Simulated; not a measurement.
# MnS (F-43m): notebook, part 2 of 2

Earlier steps stand in the parts before.

### Step 3. Relaxation of cell and atoms, PBEsol+U, collinear spin, ferromagnetic start

Input file input.yaml:

```yaml
crystal:
  lattice:
    - [0.0, 2.4734634191, 2.4734634191]
    - [2.4734634191, 0.0, 2.4734634191]
    - [2.4734634191, 2.4734634191, 0.0]
  atoms:
    - { symbol: Mn, position: [0.0, 0.0, 0.0], spin: 4.0 }
    - { symbol: S, position: [0.75, 0.75, 0.75] }
hamiltonian:
  xc: pbesol
  pseudopotentials: { kind: paw }
  hubbard: { sites: [{ species: Mn, l: d, u_eff: 2.0 }] }
magnetization:
  spin_polarized: true
kpoints:
  mp_grid: { grid: [9, 9, 9] }
scf:
  occupations: { method: fermi_dirac, width: 0.05 }
output:
  forces: true
  stress: true
  eigenvalues: true
relax:
  f_tol: 0.01
  max_steps: 40
  cell: { stress_tol: 0.05 }
```

Potentials or basis: built-in PAW.

Launch:

```
dft run input.yaml --threads 2 --pin off --max-ram 5632MiB --backend cpu --events-out ev --progress --plain --runs-dir out
```

Log:

```text
Warning: RAYON_NUM_THREADS=2 ignored (pool sized by the plan → 2); use --threads N
Mn: projections on atomic orbitals take those of the free atom [Ne] 3s2 3p6 3d5 4s2, of charge +0.00 (hamiltonian.pseudopotentials.projection_atoms); the dataset's partial waves leave at most 9.0e-7 of an orbital's norm unspanned inside its sphere
S: projections on atomic orbitals take those of the free atom [Ne] 3s2 3p4, of charge +0.00 (hamiltonian.pseudopotentials.projection_atoms); the dataset's partial waves leave at most 1.6e-7 of an orbital's norm unspanned inside its sphere
Engine: dft, aarch64-unknown-linux-gnu
Pseudopotentials: kind: paw
Pseudopotential: Mn, paw, valence charge 15, recommended cutoff 420 eV (normal), Mn.paw
Pseudopotential: S, paw, valence charge 6, recommended cutoff 420 eV (normal), S.paw
Functional definition: PBEsol
  exchange = pbesol_x
  correlation = pbesol_c
Crystal: 2 atoms, lattice volume = 30.265 Å³
Basis set: ecut = 420 eV, 609 PW (Γ), exchange–correlation on 48×48×48 points (8 copies of the dense FFT grid, shifted against one another)
Bands: 17, of which v1, the nominal top of the filled ones, is band 11 counted from 1 (10 counted from 0)
Symmetry: 24 space group operations
Space group: F-43m (ITA 216), of the structure as read, at distance tolerance 3.1e-5 Å
Magnetic group: BNS 216.74 (UNI 1576), of the structure as read, at distance tolerance 3.1e-5 Å
k-points: 35 of 729 (time reversal used)
Non-local potential: Mn, projectors of the file, l = 0: 3, l = 1: 2, l = 2: 3, l = 3: 1
Non-local potential: S, projectors of the file, l = 0: 2, l = 1: 2, l = 2: 2
PAW form: soft (Blöchl's): semilocal exchange-correlation on the pseudo side does not see the compensation charge
PAW frozen core: Mn, regenerated for the run's functional, and the local potential with it (the file was generated under x = pbe(κ = 0.804, μ = 0.2195149727645171), c = pbe(β = 0.06672455060314922))
PAW frozen core: S, regenerated for the run's functional, and the local potential with it (the file was generated under x = pbe(κ = 0.804, μ = 0.2195149727645171), c = pbe(β = 0.06672455060314922))
PAW one-centre angular grid: Mn, 590 points (default); XC on 64 Gauss nodes
PAW one-centre angular grid: S, 110 points (default); XC on 64 Gauss nodes
Initial density: superposition of atomic densities (chi_scale 0.1, normalization cell, long waves kept (reshape's long-wave potential 0.00 eV rms))
Starting moments: Σ|m| = 4 μB on 1 of 2 sites
Initial wavefunctions: pseudopotential atomic-orbital guess
Functional: x = pbesol(κ = 0.804, μ = 0.12345679012345678), c = pbesol(β = 0.046)
SCF iter   1: F=—  HF=-4753.306804 eV  |F-HF|=—  |Δ(HF+E_count)|=         —  Δρ=6.33e-2 (↑5.09e-2 ↓6.33e-2)  dr2=3.99e0  dr2_m=3.42e-2  M=3.685 μB ∫|m|=3.686 μB  β_m=0.30  ethr=3.10e-3  ⟨swp⟩=5.2  Hψ=5999  notcnv=0
preconditioner: auto → Kerker (q_TF=auto, 2.567 Å⁻¹)  [metal: Δε(μ)=0.059 eV  Ē_g=11.470 eV  σ=0.050 eV  W_gap=0.27  n_scr=14 (ndim 8)  ℏωp=24.3 eV  f_vac=0.000  D(μ)=1.91/eV (n_scr^D=14)]
[... 208 lines left out ...]
Absolute magnetization: 5.0000 μB (∫|ρ↑−ρ↓|, with the PAW one-centre terms)
Spin contamination: 0.0125 ħ² per cell (⟨S²⟩ above its minimum at these occupations)
Per-site moments (μB) at R_I (Å): [(4.28491590495345, 1.0038253911603006), (0.08599556063311863, 1.0038253911603006)]
Free energy (F): -4753.921638 eV
Harris-Foulkes:  -4753.921638 eV  (|F-HF|=9.09e-13)
Internal energy: -4753.921618 eV  (E = F + TS)
E sigma→0 (E₀):  -4753.921628 eV
Entropy (-TS):   -0.000020 eV (-0.010 meV/atom)
Fermi energy:    7.437950 eV
--- Per-component energies (eV) ---
  E_band       = -366.211037
  E_kinetic    = 404.312958
  E_local      = -2804.205527  (includes V_loc(G=0)·N_el)
  E_nonlocal   = 281.761081
  E_hartree    = 1147.668965
  E_xc         = -205.694264
  E_vxc        = -228.062787  (∫ρ·V_xc dr)
  E_hubbard    = 0.338751  (on-site DFT+U / exact-exchange correction)
  E_vhub       = -4.612314  (the Hubbard potential's part of the band-sum identity)
  E_paw        = -1860.362796  (= ΣΔE_a)
  E_vpaw       = -310.742364  (= ΣTr[D̂ρ^β])
  E_aug_tail   = -0.000008  (compensation charges beyond the density's cutoff)
  E_ewald      = -1717.972378
  E_core_change = 0.231600  (= ΣΔE_core)
  E_smearing   = -0.000020  (= −TS)
  E_closure    = -0.000000  (closes the sum)
  Σ components = -4753.921638   (vs F -4753.921638, Δ=0.00e0)
--- Forces (eV/Å), atoms counted from 1 ---
  atom   1  Mn    -0.00000000     0.00000000    -0.00000000
  atom   2  S     -0.00000000    -0.00000000    -0.00000000
  max |Σ_I F_I| component: 1.85e-17 eV/Å
--- Stress (GPa, compression-positive) ---
        0.015115      -0.000000      -0.000000
       -0.000000       0.015115       0.000000
       -0.000000       0.000000       0.015115
  P = ⅓ Tr σ = 0.0151 GPa (0.151 kbar)
--- Band table (eV; the first three rows and the last of 70) ---
  k-point 0 ↑: bands = ["-74.6869", "-43.5528", "-43.5528", "-43.5528", "-6.4993", "1.6435", "1.6435", "1.6435", "2.8979", "2.8979", "7.1583", "7.1583", "7.1583", "8.0394", "12.9333", "12.9333", "12.9333"]
  k-point 1 ↑: bands = ["-74.6869", "-43.5531", "-43.5528", "-43.5528", "-6.4295", "1.5881", "1.6766", "1.6766", "2.8920", "2.8920", "6.3651", "7.0331", "7.0331", "8.7355", "12.8027", "13.1181", "13.1181"]
  k-point 2 ↑: bands = ["-74.6868", "-43.5540", "-43.5530", "-43.5530", "-6.2457", "1.4815", "1.7543", "1.7543", "2.8935", "2.8935", "5.2007", "6.7287", "6.7287", "9.5400", "12.7843", "13.4346", "13.4346"]
  k-point 34 ↓: bands = ["-69.9084", "-38.8569", "-38.8558", "-38.8549", "-5.3309", "2.8603", "3.2429", "3.9424", "7.9582", "8.6016", "9.2165", "9.4669", "9.9246", "13.1405", "14.1788", "14.4470", "15.7872"]
--- Relaxed structure (8 steps of the walk, 8 accepted, 2 SCFs on fresh bases) ---
  F+E_penalty+E_count = -4753.92163771 eV   max|allowed force component| = 1.330e-17 eV/Å   (the final SCF, on the basis selected at the relaxed cell)
  cell:  # Å, volume = 44.3752 Å³
    - [-2.171244721279599e-33, 2.809982350573484, 2.809982350573484]
    - [2.809982350573484, 6.030179288582224e-34, 2.809982350573484]
    - [2.809982350573484, 2.809982350573484, 5.722275689530134e-33]
  atoms:
    - { symbol: Mn, position: [-1.070625768339041e-34, -3.211877305017124e-34, 4.5744919192668135e-34] }
    - { symbol: S, position: [0.7500000000000001, 0.7500000000000001, 0.7500000000000001] }
```

Run time: 32 s. Hardware: 2 threads of Arm Neoverse V1, shared host; peak memory 0.39 GiB.

Results:

```
Free energy                            : -4753.9216 eV
Relaxed volume                         : 22.19 Å³/atom
Relaxed cell                           : a = 3.974 Å, b = 3.974 Å, c = 3.974 Å, α = 60.00°, β = 60.00°, γ = 60.00°
Space group after relaxing (to 0.05 Å) : F-43m (No. 216)
Energy gained by relaxing              : 653.6 meV/atom
Ionic steps                            : 11
Pressure after relaxing                : 0.0 GPa
Band gap on the k mesh                 : 0.65 eV, indirect (least direct gap 0.88 eV)
Net moment                             : 5.00 μB per cell
Absolute moment                        : 5.00 μB per cell
Site moments                           : Mn +4.28; S +0.09 μB
```

Step by step:
| step | energy change (eV) | largest force (eV/Å) | volume (Å³) |
| --- | --- | --- | --- |
| 1 | 0.0000 | 0.0000 | 30.27 |
| 2 | -0.7604 | 0.0000 | 34.96 |
| 3 | -1.1934 | 0.0000 | 40.06 |
| 4 | -1.2693 | 0.0000 | 44.15 |
| 5 | -1.2718 | 0.0000 | 43.54 |
| 6 | -1.2718 | 0.0000 | 43.51 |
| 7 | -1.3036 | 0.0000 | 43.51 |
| 8 | -1.3070 | 0.0000 | 44.22 |
| 9 | -1.3071 | 0.0000 | 44.38 |
| 10 | -1.3073 | 0.0000 | 44.38 |
| 11 | -1.3073 | 0.0000 | 44.38 |

Final structure:
```xyz
2
Lattice="0.0000 2.8100 2.8100 2.8100 0.0000 2.8100 2.8100 2.8100 0.0000" Properties=species:S:1:pos:R:3 pbc="T T T"
Mn    0.0000    0.0000    0.0000
S     4.2150    4.2150    4.2150
```

Levels at points of the mesh, in eV from the valence-band top:
Spin up:
```
           k point  band 11  band 12  band 13  band 14  band 15  band 16
(0.00, 0.00, 0.00)     0.00     0.00     0.00     0.88     5.77     5.77
```
Spin down:
```csv
k point,band 4,band 5,band 6,band 7,band 8,band 9,band 10,band 11,band 12,band 13
"(0.00, 0.00, 0.00)",-46.01,-13.36,-2.90,-2.90,-2.90,1.75,1.75,1.91,3.69,3.69
```

Eigenvalues of the final occupation matrices:
```
  site  spin  trace               eigenvalues
site 1     1   4.96  0.99 0.99 0.99 1.00 1.00
site 1     2   0.33  0.03 0.03 0.09 0.09 0.09
```

Caveat: the magnetic or orbital state may not be the lowest; the electronic state changed during the relaxation; the volume moved by over 15 %; odd divisions of the mesh miss points on the zone boundary, where band edges often lie, so the gap on the mesh can be too wide; the plane-wave basis is chosen anew once the cell has moved, so the energies of steps on either side of that aren't comparable; a cell with one magnetic atom can't hold antiferromagnetic order, which such compounds often take; the PAW data sets come from PBE, with cores solved anew for the run's functional, which leaves a small shift of forces and pressure. The state reached can hang on the start; a lower one may exist.

### Step 4. Relaxation of cell and atoms, PBEsol+U, collinear spin, ferromagnetic start

input.yaml, as its differences from that of step 3:

```diff
@@ -11,3 +11,3 @@
   pseudopotentials: { kind: paw }
-  hubbard: { sites: [{ species: Mn, l: d, u_eff: 2.0 }] }
+  hubbard: { sites: [{ species: Mn, l: d, u_eff: 3.0 }] }
 magnetization:
```

Launch:

```
dft run input.yaml --threads 2 --pin off --max-ram 5632MiB --backend cpu --events-out ev --progress --plain --runs-dir out
```

Run time: 33 s. Hardware: 2 threads of Arm Neoverse V1, shared host; peak memory 0.38 GiB.

The run converged. Its results:

| Property | Result |
| --- | --- |
| Free energy | -4753.7621 eV |
| Relaxed volume | 22.47 Å³/atom |
| Relaxed cell | a = 3.991 Å, b = 3.991 Å, c = 3.991 Å, α = 60.00°, β = 60.00°, γ = 60.00° |
| Space group after relaxing (to 0.05 Å) | F-43m (No. 216) |
| Energy gained by relaxing | 811.5 meV/atom |
| Ionic steps | 11 |
| Pressure after relaxing | 0.0 GPa |
| Band gap on the k mesh | 1.00 eV, direct |
| Net moment | 5.00 μB per cell |
| Absolute moment | 5.00 μB per cell |
| Site moments | Mn +4.33; S +0.06 μB |

The path:
```tsv
step	energy change (eV)	largest force (eV/Å)	volume (Å³)
1	0.0000	0.0000	30.27
2	-0.9435	0.0000	34.91
3	-1.4780	0.0000	40.01
4	-1.5817	0.0000	43.55
5	-1.5827	0.0000	43.93
6	-1.5827	0.0000	43.96
7	-1.6185	0.0000	43.96
8	-1.6227	0.0000	44.74
9	-1.6229	0.0000	44.95
10	-1.6230	0.0000	44.95
11	-1.6230	0.0000	44.95
```

Final structure:
```
Mn S
1.0
     0.00000    2.82199    2.82199
     2.82199    0.00000    2.82199
     2.82199    2.82199    0.00000
Mn S
1 1
Direct
  0.00000 0.00000 0.00000
  0.75000 0.75000 0.75000
```

Levels at points of the mesh, in eV from the valence-band top:
Spin up:
```
           k point  band 10  band 11  band 12  band 13  band 14  band 15  band 16  band 17
(0.00, 0.00, 0.00)    -4.68     0.00     0.00     0.00     1.00     5.91     5.91     5.91
```
Spin down:
| k point | band 6 | band 7 | band 8 | band 9 | band 10 | band 11 |
| --- | --- | --- | --- | --- | --- | --- |
| (0.00, 0.00, 0.00) | -2.60 | -2.60 | -2.60 | 2.01 | 2.34 | 2.34 |

Eigenvalues of the final occupation matrices:
| site | spin | trace | eigenvalues |
| --- | --- | --- | --- |
| site 1 | 1 | 4.97 | 0.99 0.99 0.99 1.00 1.00 |
| site 1 | 2 | 0.29 | 0.03 0.03 0.08 0.08 0.08 |

Caveat: the magnetic or orbital state may not be the lowest; the electronic state changed during the relaxation; the volume moved by over 15 %; odd divisions of the mesh miss points on the zone boundary, where band edges often lie, so the gap on the mesh can be too wide; the plane-wave basis is chosen anew once the cell has moved, so the energies of steps on either side of that aren't comparable; a cell with one magnetic atom can't hold antiferromagnetic order, which such compounds often take; the PAW data sets come from PBE, with cores solved anew for the run's functional, which leaves a small shift of forces and pressure. The state reached can hang on the start; a lower one may exist.

### Step 5. Relaxation of cell and atoms, PBEsol+U, collinear spin, ferromagnetic start

input.yaml, as its differences from that of step 4:

```diff
@@ -11,3 +11,3 @@
   pseudopotentials: { kind: paw }
-  hubbard: { sites: [{ species: Mn, l: d, u_eff: 3.0 }] }
+  hubbard: { sites: [{ species: Mn, l: d, u_eff: 4.0 }] }
 magnetization:
```

Launch:

```
dft run input.yaml --threads 2 --pin off --max-ram 5632MiB --backend cpu --events-out ev --progress --plain --runs-dir out
```

Wall time 33 s (2 threads of Arm Neoverse V1, shared host); peak memory 0.38 GiB.

It converged, with:

- Free energy: -4753.6207 eV
- Relaxed volume: 22.74 Å³/atom
- Relaxed cell: a = 4.007 Å, b = 4.007 Å, c = 4.007 Å, α = 60.00°, β = 60.00°, γ = 60.00°
- Space group after relaxing (to 0.05 Å): F-43m (No. 216)
- Energy gained by relaxing: 941.5 meV/atom
- Ionic steps: 11
- Pressure after relaxing: 0.0 GPa
- Band gap on the k mesh: 1.09 eV, direct
- Net moment: 5.00 μB per cell
- Absolute moment: 5.00 μB per cell
- Site moments: Mn +4.38; S +0.04 μB

Step by step:
| step | energy change (eV) | largest force (eV/Å) | volume (Å³) |
| --- | --- | --- | --- |
| 1 | 0.0000 | 0.0000 | 30.27 |
| 2 | -1.1164 | 0.0000 | 34.91 |
| 3 | -1.7088 | 0.0000 | 40.01 |
| 4 | -1.8334 | 0.0000 | 43.55 |
| 5 | -1.8375 | 0.0000 | 44.42 |
| 6 | -1.8375 | 0.0000 | 44.38 |
| 7 | -1.8774 | 0.0000 | 44.38 |
| 8 | -1.8826 | 0.0000 | 45.25 |
| 9 | -1.8828 | 0.0000 | 45.48 |
| 10 | -1.8830 | 0.0000 | 45.48 |
| 11 | -1.8830 | 0.0000 | 45.48 |

Final structure:
```yaml
crystal:
  lattice:
    - [0.00000, 2.83319, 2.83319]
    - [2.83319, 0.00000, 2.83319]
    - [2.83319, 2.83319, 0.00000]
  atoms:
    - { symbol: Mn, position: [0.00000, 0.00000, 0.00000] }
    - { symbol: S, position: [0.75000, 0.75000, 0.75000] }
```

Levels at points of the mesh, in eV from the valence-band top:
Spin up:
| k point | band 9 | band 10 | band 11 | band 12 | band 13 | band 14 | band 15 | band 16 | band 17 |
| --- | --- | --- | --- | --- | --- | --- | --- | --- | --- |
| (0.00, 0.00, 0.00) | -5.12 | -5.12 | 0.00 | 0.00 | 0.00 | 1.09 | 6.02 | 6.02 | 6.02 |
Spin down:
| k point | band 5 | band 6 | band 7 | band 8 | band 9 | band 10 | band 11 | band 12 |
| --- | --- | --- | --- | --- | --- | --- | --- | --- |
| (0.00, 0.00, 0.00) | -12.94 | -2.34 | -2.34 | -2.34 | 2.09 | 2.90 | 2.90 | 4.52 |

Eigenvalues of the final occupation matrices:
```csv
site,spin,trace,eigenvalues
site 1,1,4.97,0.99 0.99 0.99 1.00 1.00
site 1,2,0.25,0.02 0.02 0.07 0.07 0.07
```

Caveat: the magnetic or orbital state may not be the lowest; the electronic state changed during the relaxation; the volume moved by over 15 %; odd divisions of the mesh miss points on the zone boundary, where band edges often lie, so the gap on the mesh can be too wide; the plane-wave basis is chosen anew once the cell has moved, so the energies of steps on either side of that aren't comparable; a cell with one magnetic atom can't hold antiferromagnetic order, which such compounds often take; the PAW data sets come from PBE, with cores solved anew for the run's functional, which leaves a small shift of forces and pressure.

### Step 6. Relaxation of cell and atoms, PBEsol+U, collinear spin, ferromagnetic start

input.yaml, as its differences from that of step 5:

```diff
@@ -11,3 +11,3 @@
   pseudopotentials: { kind: paw }
-  hubbard: { sites: [{ species: Mn, l: d, u_eff: 4.0 }] }
+  hubbard: { sites: [{ species: Mn, l: d, u_eff: 5.0 }] }
 magnetization:
```

Potentials or basis: built-in PAW.

Launch:

```
dft run input.yaml --threads 2 --pin off --max-ram 5632MiB --backend cpu --events-out ev --progress --plain --runs-dir out
```

It took 32 s on 2 threads of Arm Neoverse V1, shared host; peak memory 0.39 GiB.

It converged, with:

- Free energy: -4753.4955 eV
- Relaxed volume: 23.00 Å³/atom
- Relaxed cell: a = 4.022 Å, b = 4.022 Å, c = 4.022 Å, α = 60.00°, β = 60.00°, γ = 60.00°
- Space group after relaxing (to 0.05 Å): F-43m (No. 216)
- Energy gained by relaxing: 1040.1 meV/atom
- Ionic steps: 11
- Pressure after relaxing: 0.0 GPa
- Band gap on the k mesh: 1.16 eV, direct
- Net moment: 5.00 μB per cell
- Absolute moment: 5.00 μB per cell
- Site moments: Mn +4.41; S +0.02 μB

The path:
| step | energy change (eV) | largest force (eV/Å) | volume (Å³) |
| --- | --- | --- | --- |
| 1 | 0.0000 | 0.0000 | 30.27 |
| 2 | -1.2408 | 0.0000 | 34.91 |
| 3 | -1.8760 | 0.0000 | 40.01 |
| 4 | -2.0218 | 0.0000 | 43.64 |
| 5 | -2.0295 | 0.0000 | 44.87 |
| 6 | -2.0295 | 0.0000 | 44.78 |
| 7 | -2.0736 | 0.0000 | 44.78 |
| 8 | -2.0798 | 0.0000 | 45.71 |
| 9 | -2.0801 | 0.0000 | 45.99 |
| 10 | -2.0803 | 0.0000 | 45.99 |
| 11 | -2.0803 | 0.0000 | 45.99 |

Final structure:
```cif
data_structure
_symmetry_space_group_name_H-M 'P 1'
_symmetry_Int_Tables_number 1
_cell_length_a 4.0217
_cell_length_b 4.0217
_cell_length_c 4.0217
_cell_angle_alpha 60.000
_cell_angle_beta 60.000
_cell_angle_gamma 60.000
_cell_volume 45.99
loop_
_atom_site_label
_atom_site_type_symbol
_atom_site_fract_x
_atom_site_fract_y
_atom_site_fract_z
_atom_site_occupancy
Mn1 Mn 0.00000 0.00000 0.00000 1
S1 S 0.75000 0.75000 0.75000 1
```

Levels at points of the mesh, in eV from the valence-band top:
Spin up:
```
           k point  band 10  band 11  band 12  band 13  band 14  band 15  band 16  band 17
(0.00, 0.00, 0.00)    -5.59     0.00     0.00     0.00     1.16     6.10     6.10     6.10
```
Spin down:
```tsv
k point	band 6	band 7	band 8	band 9	band 10	band 11
(0.00, 0.00, 0.00)	-2.11	-2.11	-2.11	2.15	3.44	3.44
```

Eigenvalues of the final occupation matrices:
```csv
site,spin,trace,eigenvalues
site 1,1,4.98,0.99 0.99 0.99 1.00 1.00
site 1,2,0.22,0.02 0.02 0.06 0.06 0.06
```

Caveat: the magnetic or orbital state may not be the lowest; the electronic state changed during the relaxation; the volume moved by over 15 %; odd divisions of the mesh miss points on the zone boundary, where band edges often lie, so the gap on the mesh can be too wide; the plane-wave basis is chosen anew once the cell has moved, so the energies of steps on either side of that aren't comparable; a cell with one magnetic atom can't hold antiferromagnetic order, which such compounds often take; the PAW data sets come from PBE, with cores solved anew for the run's functional, which leaves a small shift of forces and pressure. The state reached can hang on the start; a lower one may exist.

### Step 7. Summary

```tsv
U	gap on the mesh (eV)	pressure (GPa)	moment (μB)	relaxed volume (Å³/atom)
Mn d U = 1 eV	0.14	0.0	4.99	21.87
Mn d U = 2 eV	0.65	0.0	5.00	22.19
Mn d U = 3 eV	1.00	0.0	5.00	22.47
Mn d U = 4 eV	1.09	0.0	5.00	22.74
Mn d U = 5 eV	1.16	0.0	5.00	23.00
```

Alike in all rows: task relaxation of cell and atoms; level PBEsol+U; potentials or basis built-in PAW; spin collinear, ferromagnetic start; cell relaxed; k mesh 9 × 9 × 9; cutoff (eV) 420; smearing fermi-dirac 0.05 eV.

Caveats: the magnetic or orbital state may not be the lowest; the electronic state changed during the relaxation; the volume moved by over 15 %; odd divisions of the mesh miss points on the zone boundary, where band edges often lie, so the gap on the mesh can be too wide; the plane-wave basis is chosen anew once the cell has moved, so the energies of steps on either side of that aren't comparable; a cell with one magnetic atom can't hold antiferromagnetic order, which such compounds often take; the PAW data sets come from PBE, with cores solved anew for the run's functional, which leaves a small shift of forces and pressure.

Total energies depend on the potentials used, so only differences within one code and one set of settings carry meaning.
